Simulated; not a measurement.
Si under changes of volume

One of the cells (21.259 Å³/atom); the others are scaled copies at fixed shape and fractional positions:

```xyz
4
Lattice="-3.3254 3.3254 1.9224 3.3254 -3.3254 1.9224 3.3254 3.3254 -1.9224" Properties=species:S:1:pos:R:3 pbc="T T T"
Si   -2.1363    2.1363    1.9224
Si    2.1363   -2.1363    1.9224
Si    2.1363    2.1363    1.9224
Si    1.1892    1.1892    0.0000
```

This isn't the form of Si at room conditions, which is diamond.

```yaml
Program: an electronic-structure code
Functional: r2SCAN
Potentials_or_basis: all-electron LAPW, scalar-relativistic
Cutoff: 199 eV (chosen from the basis error)
Basis_error_allowed: 0.002 eV/atom
k_mesh: 8 × 8 × 8
Occupations: fermi-dirac, width 0.05 eV
Spin: no spin polarisation
```

```csv
volume (Å³/atom),energy over the lowest point (meV/atom),pressure (GPa),gap on the mesh (eV),largest force (eV/Å)
19.983,24.52,6.4,0.23,0.096
20.409,10.67,4.1,0.31,0.062
20.834,2.68,2.0,0.38,0.030
21.259,0.00,0.1,0.44,0.001
21.684,?,?,?,?
22.109,8.40,-3.1,0.47,0.053
22.534,18.61,-4.5,0.47,0.077
```

What does the run at 21.684 Å³/atom give?

Energy over the lowest point 2.06 meV/atom; pressure -1.6 GPa; gap on the mesh 0.47 eV; largest force 0.027 eV/Å.

Worked out: A Birch-Murnaghan fit of order 3 (a polynomial in V^(-2/3)) to the other rows has its minimum at 21.28 Å³/atom with B0 = V·E''(V) = 89 GPa and B' = 4.2 at fixed shape and positions, which overstates the stiffness. It gives 2.05 meV/atom at 21.684 Å³/atom, against the run's 2.06, and -dE/dV = -1.6 GPa, against -1.6. A parabola through the other rows of the gap, of slope 1.06 eV per unit of ln V there, gives 0.46 eV, against the run's 0.47.

Energies are extrapolated to zero smearing.

A mesh can miss the band edges.

Time and hardware: 7 timed runs behind this (r2SCAN single point; inputs of 4 atoms) took 9.5 to 11 s of wall time each (median 10 s), on 2 threads of Arm Neoverse V2. Launch command: `dft run input.yaml --threads 2 --pin off --max-ram 8192MiB --backend cpu --events-out ev --progress --plain --runs-dir out`. The hosts were shared, so the times are rough. The program was a development build.
